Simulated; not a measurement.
## SrTiO$_{3}$: a film clamped to a substrate

Level of theory: DFT PBE, scalar-relativistic, plane waves, PAW. The runs took a 420 eV cutoff, a Γ-centred 8×8×8 mesh and Gaussian smearing (0.05 eV). No spin polarisation. Energies are free energies at this smearing, counted from the undisturbed cell; pressure is positive in compression.

Reference structure (relaxed at this level; it needn't be the usual structure):

```
Sr Ti O
1.0
     3.93640    0.00000    0.00000
     0.00000    3.93640    0.00000
     0.00000    0.00000    3.93640
Sr Ti O
1 1 3
Direct
  0.00000 0.00000 0.00000
  0.50000 0.50000 0.50000
  0.00000 0.50000 0.50000
  0.50000 0.00000 0.50000
  0.50000 0.50000 0.00000
```

The cell (5 atoms, V0 = 61.00 Å³) is strained by p along both x and y and by q along z, fractional coordinates fixed. τp = (1/V0) ∂E/∂p = (σxx + σyy)(1 + p)(1 + q) and τq = (1/V0) ∂E/∂q = σzz(1 + p)², with tension positive.

```
     p q  ΔE (meV/atom)  τp (GPa)  τq (GPa)
 0.000   0.000           0.00     -0.02     -0.01
-0.015   0.000           7.46    -13.39     -3.05
 0.015   0.000           6.70     11.46      2.87
 0.000  -0.015           2.85     -3.04     -5.11
 0.000   0.015           2.55      2.88      4.34
```

**Question.** Get the second derivatives of the energy density.

**Answer.** Central differences give A = ∂τp/∂p = 828 GPa (C11 + C22 + 2 C12), C = ∂τq/∂q = 315 GPa (C33) and the cross term B = ∂τq/∂p = 197 GPa (C13 + C23); ∂τp/∂q = 198 GPa must equal B, and any difference shows higher-order terms. The ions are clamped. In a cubic crystal C11 = C = 315, C12 = B/2 = 99 GPa and A should be 2(C11 + C12) = 827 GPa; the bulk modulus is (C11 + 2 C12)/3 = 171 GPa.

**Question.** A film of this crystal grows with z along the normal on a substrate that imposes p. How does its thickness respond, and what does the misfit cost?

**Answer.** Count p and q from the stress-free cell. A free surface needs τq = 0, so q = −(B/C) p = -0.63 p. The energy density left is (A − B²/C) p²/2 = M p², with the biaxial modulus M = 352 GPa; a misfit of 1 % costs 2.68 meV/atom, against 3.15 meV/atom if the thickness were held.

At p = -0.030 the energies along q are 58.4 (q = -0.030), 41.5 (q = -0.015), 31.4 (q = 0.000), 27.0 (q = 0.015), 27.5 (q = 0.030) meV/atom.

**Question.** Does the linear rule hold at this misfit?

**Answer.** A parabola through the lowest point and its neighbours has its minimum at q = 0.021, 26.6 meV/atom. With the stress left in the starting cell, τp0 and τq0, linear elasticity gives q = −(τq0 + Bp)/C = 0.019 and E = V0(τp0 p + τq0 q + Ap²/2 + Bpq + Cq²/2)/N = 24.2 meV/atom. The energies differ by more than a tenth, so the quadratic law fails here: the gap holds the anharmonic part, with some error from the wide steps. Cubic terms also shift the vertex of so wide a parabola.

Symmetry holds off the tilts and polar distortions that many cubic perovskites undergo.

The crystal resists in-plane misfit mainly through its stiff cube axes, and thinning or thickening recovers only a modest part of the cost: 2.68 against 3.15 meV/atom at 1 % misfit. This fits the perovskite framework, where straight Ti–O–Ti chains run along the axes. Axial strain changes Ti–O bond lengths directly, while the coupling between perpendicular axes is weaker, so C12 stays well below C11 and the film doesn't conserve its volume.

For both kinds of strain, compression costs more than equal extension, as expected when short-range overlap repulsion steepens faster than the attraction. The same asymmetry probably explains why the linear estimate falls short at the larger compressive misfit. Clamping the ions does not by itself inflate these moduli: each ion sits on an inversion centre that the strains preserve, so no internal force arises within this symmetry. The elastic energy alone doesn't settle how thick a film can grow before misfit dislocations relieve the strain.

Timing: 25 of the runs behind this (PBE single point; inputs of 5 atoms) needed 0.86 to 4.5 s of wall time each (median 1.7 s), on 1 to 2 threads of Intel Xeon 6975P-C (Granite Rapids) or Intel Xeon Platinum 8259CL (Skylake/Cascade Lake). Launch command of the longest: `dft run input.yaml --threads 1 --pin off --max-ram 2560MiB --backend cpu --events-out ev --progress --plain --runs-dir out`. The hosts were shared, and the program was a development build.
